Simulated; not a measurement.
## Rb₂Te on a mismatched substrate

All numbers below come from DFT PBEsol, scalar-relativistic, plane waves, PAW. (420 eV cutoff, 6×6×4 k-mesh, Gaussian smearing of 0.02 eV, no spin polarisation)

The relaxed crystal:

```
Rb Te
1.0
     4.21290    4.21290    0.00000
    -4.21290    4.21290    0.00000
     0.00000    0.00000    8.42580
Rb Te
4 2
Direct
  0.00000 0.50000 0.75000
  0.50000 0.00000 0.75000
  0.50000 0.00000 0.25000
  0.00000 0.50000 0.25000
  0.00000 0.00000 0.00000
  0.50000 0.50000 0.50000
```

The a-b plane is strained alike in both directions, as on a substrate, while c and the atoms relax within the symmetry that the strain leaves. Stress is positive in compression; energies are free energies at the smearing used, per atom.

```csv
strain (%),c (Å),σ in plane (GPa),ΔE (meV/atom)
-4.5,8.7630,1.10,15.26
-3.0,8.6519,0.72,6.81
-1.5,8.5431,0.36,1.76
+0.0,8.4258,0.03,0.00
+1.5,8.3373,-0.32,1.40
+3.0,8.2431,-0.64,5.90
+4.5,8.1564,-0.95,13.39
```

Q: Get the biaxial modulus twice, from the stresses and from the energies of the innermost pair.

A: From stress: M = −Δσ/Δε = (0.36 − (-0.32)) / 0.030 = 23 GPa. Two in-plane directions each store σε/2, so the energy density is Mε²: M = (mean ΔE)/(V ε²) = 1.58 meV / (49.849 Å³ × 0.015²) × 0.16022 GPa Å³/meV = 23 GPa. The two agree.

Q: How well does Mε², with M from the stresses, predict the outermost points?

A: 14.3 meV predicted against 15.3 computed at -4.5 %; 14.3 meV predicted against 13.4 computed at +4.5 %. Compression costs more than stretching, the usual sign of bonds that stiffen as they shorten.

Q: How does c respond, and up to what thickness can a film with 1 % or 2 % misfit stay coherent on a thick substrate?

A: c answers with ε_c = −0.81 ε. In an isotropic solid that ratio is 2ν/(1 − ν), so ν = r/(2 + r) = 0.29. A film of thickness h stores Mε²h per area, 2.3 mJ/m² per nm at 1 %. The Matthews–Blakeslee balance for pure edge misfit dislocations, h = b/(8πf(1 + ν)) × (ln(h/b) + 1), with b taken as the in-plane vector a = 5.96 Å, solved by iteration, gives 6.1 nm at f = 1 % and 2.1 nm at 2 %. This is an isotropic estimate in which the moduli cancel; the real Burgers vector, glide system, anisotropy and slow kinetics can shift it by a factor of a few, mostly upward.

Timing: 14 of the runs behind this (inputs of 6 atoms) took 19 to 75 s of wall time each (median 28 s), on one thread (processor not recorded). For example: PBEsol single point, 23 s; PBEsol cell relaxation (6 runs), 30 to 35 s each. Launch command: `dft run input.yaml --threads 1 --pin off --max-ram 1331MiB --backend cpu --events-out ev --progress --plain --runs-dir out`. This isn't a like-for-like benchmark. The program was a development build.
